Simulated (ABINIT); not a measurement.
AlAs:

```
As Al
1.0
     0.00000    2.83040    2.83040
     2.83040    0.00000    2.83040
     2.83040    2.83040    0.00000
As Al
1 1
Direct
  0.75000 0.75000 0.75000
  0.00000 0.00000 0.00000
```

Base run:

- Program: ABINIT 10.8.3 (patched build)
- Functional: PBEsol
- Potentials or basis: JTH PAW PBE v2.0
- Cutoff: 544 eV
- k mesh: 5 × 5 × 5
- Occupations: fermi-dirac, width 0.05 eV
- Spin: no spin polarisation

Its results: band gap on the k mesh 1.53 eV, indirect (least direct gap 1.95 eV); pressure 0.7 GPa.

Q: After a change of settings the same cell gave: band gap on the k mesh 1.82 eV, indirect (least direct gap 1.92 eV); pressure 1.8 GPa. Which change was it?
A. k mesh from 5 × 5 × 5 to 3 × 3 × 3
B. functional from PBEsol to AM05; k mesh from 5 × 5 × 5 to 8 × 8 × 8
C. functional from PBEsol to RPBE; k mesh from 5 × 5 × 5 to 8 × 8 × 8
D. functional from PBEsol to rPW86PBE; k mesh from 5 × 5 × 5 to 8 × 8 × 8

A: A.

Caveats: some runs use coarse meshes; the PAW data sets were made with another functional, which shifts forces and pressure a little; an odd mesh through Γ misses points on the zone boundary, where band edges often lie.

The runs don't all hold the same shells in valence.

Runs at the PBE level aren't shown here.

Time and hardware: 7 timed runs behind this (inputs of 2 atoms) took 9.5 to 62 s of wall time each (median 46 s), on one thread of Arm Neoverse V1 or Intel Xeon Platinum 8259CL (Skylake/Cascade Lake). For example: PBEsol single point (2 runs), 9.5 to 15 s each; RPBE band structure, 62 s. The times give a sense of scale, and aren't a controlled comparison. The hosts were shared with other jobs.
